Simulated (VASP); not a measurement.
Runs of VASP 6.6.1 on Th. It takes space group Im-3m (No. 229, cubic). Conventional cell: a = 4.110 Å, b = 4.110 Å, c = 4.110 Å, α = 90.00°, β = 90.00°, γ = 90.00°. Around Th (site symmetry m-3m) lie 8 Th at 3.56 Å. This isn't the form of Th at room conditions, which is fcc.

```csv
task,level,cell,gap on the mesh (eV),pressure (GPa)
electric field gradients,PBEsol,"functional pbesol, volume scaled by 1.04, PAW files",none,-7.5
single point,PBE,as given,none,-3.1
single point,PBEsol,as given,none,-5.9
electric field gradients,r2SCAN,as given,none,(a)
```

Alike in all rows: potentials or basis VASP PAW PBE potentials, release 64 (Th); no spin polarisation; k mesh 14 × 14 × 14; cutoff (eV) 520; smearing fermi-dirac 0.03 eV.

**Question.** Fill in the values left out.

**Answer.** (a) -3.2.

Caveats: spin-orbit coupling is left out, which moves the levels of the heavy elements; the PAW data sets were made with another functional, which shifts forces and pressure a little (some runs).

A k mesh can miss the band edges, and the runs leave out spin-orbit coupling on Th.

A gap of «none» marks a metal or a gap under the smearing width.

Time and hardware: 4 timed runs behind this took 38 s to 4.1 min of wall time each, on one MPI rank of Intel Xeon Platinum 8259CL (Skylake/Cascade Lake). Among them: PBE single point, 38 s; PBEsol single point, 1.7 min. Launch command: `mpirun -np 1 vasp_std > vasp.out`. Each time covers all that its run computed. The hosts were shared with other jobs, which can slow a run.
